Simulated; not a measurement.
Here is a calculation.

File input.yaml:

```yaml
crystal:
  lattice:
    - [-1.9907572976, 1.9907572976, 5.7243631815]
    - [1.9907572976, -1.9907572976, 5.7243631815]
    - [1.9907572976, 1.9907572976, -5.7243631815]
  atoms:
    - { symbol: Sr, position: [0.0, 0.0, 0.0] }
    - { symbol: As, position: [0.64864529, 0.64864529, 0.0] }
    - { symbol: As, position: [0.35135471, 0.35135471, 0.0] }
    - { symbol: Co, position: [0.25, 0.75, 0.5], spin: 4.0 }
    - { symbol: Co, position: [0.75, 0.25, 0.5], spin: 4.0 }
hamiltonian:
  xc: pbe
  pseudopotentials: { kind: paw }
magnetization:
  spin_polarized: true
  initial_magnetization: 8.0
  spin_locking: { lock_magnetization: hard }
kpoints:
  mp_grid: { grid: [8, 8, 8] }
scf:
  occupations: { method: fermi_dirac, width: 0.05 }
  lower_state_search: "off"
output:
  forces: true
  stress: true
  eigenvalues: true
  write_density: true
  write_potential: true
  elf: true
  volumetric_format: npy
```

Potentials or basis: built-in PAW.

The run is started by

```bash
$ dft run input.yaml --threads 2 --pin off --max-ram 5632MiB --backend cpu --events-out ev --progress --plain --runs-dir out
```

(1) Predict the pressure.

(2) Predict the largest force.

Results:

(1) 20.5 GPa.

(2) 2.572 eV/Å.

Caveat: the total moment is fixed, so each spin has its own Fermi level; forces of over 1 eV/Å show positions far from the minimum, so gaps and moduli don't describe the material at rest; the thresholds are loose for stress.

Cost: the PBE single point behind this (5 atoms in its input) needed 31 s on 2 threads of Arm Neoverse V2, with a peak memory of 0.69 GiB. The host was shared, and the program was a development build.
